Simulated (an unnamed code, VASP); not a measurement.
# Two plane-wave programs on CuCl2

```
Cu Cl
1.0
    -2.22438    2.22438    6.76719
     2.22438   -2.22438    6.76719
     2.22438    2.22438   -6.76719
Cu Cl
1 2
Direct
  0.00000 0.00000 0.00000
  0.00000 0.50000 0.50000
  0.50000 0.00000 0.50000
```

Change from the starting cell: volume scaled by 0.96.

Alike in both runs: task single point; functional PBE; k mesh 8 × 8 × 8; occupations fermi-dirac, width 0.05 eV; no spin polarisation.

|  | VASP | unnamed code |
| --- | --- | --- |
| version | VASP 6.6.1 | unnamed code |
| potentials or method | VASP PAW PBE potentials, release 64 (Cu, Cl) | unnamed-code PAW |
| plane-wave cutoff (eV) | 520 | 420 |
| valence electrons in the cell | 25 | 33 |

```tsv
	VASP	unnamed code	unnamed code less VASP
gap on the k mesh at the Fermi level (eV)	none	none	-
pressure (GPa)	1.3	1.3	-0.01
largest component of the traceless stress (GPa)	1.36	1.32	-0.035
```

A gap of «none» marks a metal or a gap that the smearing closes. The two sets of potentials don't hold the same shells in valence.

Caveats: an odd number of electrons without spin polarisation forces a metal; a magnetic or distorted state may lie lower; the run has no spin polarisation; semilocal functionals often make such compounds metallic where correlation or magnetic order opens a gap, which also shifts bond lengths.

How long it took:

|  | VASP | unnamed code |
| --- | --- | --- |
| wall time | not given | 5.7 s |
| run on | 1 core | 2 threads |
| processor | AMD EPYC 7R43 (Zen 3) | Arm Neoverse V2 |
| launch command | `mpirun -np 1 vasp_std > vasp.out` | `dft run input.yaml --threads 2 --pin off --max-ram 5120MiB --backend cpu --events-out ev --progress --plain --runs-dir out` |

Each run was timed once on a host shared with other jobs, which can slow it. A time includes anything else that the run computed. The unnamed code was a development build.
